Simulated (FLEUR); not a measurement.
**Nd: equation of state with BLYP**

Nd:

```
Nd
1.0
     3.65700    0.00000    0.00000
    -1.82850    3.16705    0.00000
     0.00000    0.00000    5.90200
Nd
2
Direct
  0.66667 0.33333 0.75000
  0.33333 0.66667 0.25000
```

This isn't the form of Nd at room conditions, which is double hcp.

| Quantity | Value |
| --- | --- |
| Program | FLEUR MaX-R8.1 (later development tree) |
| Task | equation of state |
| Functional | BLYP |
| Potentials or basis | all-electron |
| Basis | FLAPW |
| Kmax | 4.1 1/bohr |
| k mesh | 8 × 8 × 5 |
| Occupations | fermi-dirac, width 0.05 eV |
| Spin | collinear spin, program default start |
| Gmax | 12.7 1/bohr |
| Muffin-tin radii | Nd 2.66 bohr |
| lmax | Nd 11 |
| Local orbitals a species | Nd 5 |

```json
{
 "Equilibrium volume": "37.28 Å³/atom (rough: see the caveat)",
 "Bulk modulus at fixed shape and positions": "19.8 GPa (rough)"
}
```

Energy against volume, from the lowest point:
| volume (Å³/atom) | energy (meV/atom) |
| --- | --- |
| 32.128 | 53.29 |
| 32.811 | 38.45 |
| 34.178 | 16.21 |
| 35.545 | 3.63 |
| 36.229 | 0.00 |

Caveat: the magnetic or orbital state may not be the lowest; the minimum lies near or beyond the end of the volumes run; the cell was scaled at fixed shape and fractional positions, which overstates the stiffness of a crystal with free parameters, most of all of layers and chains. The state reached can hang on the start; a lower one may exist.
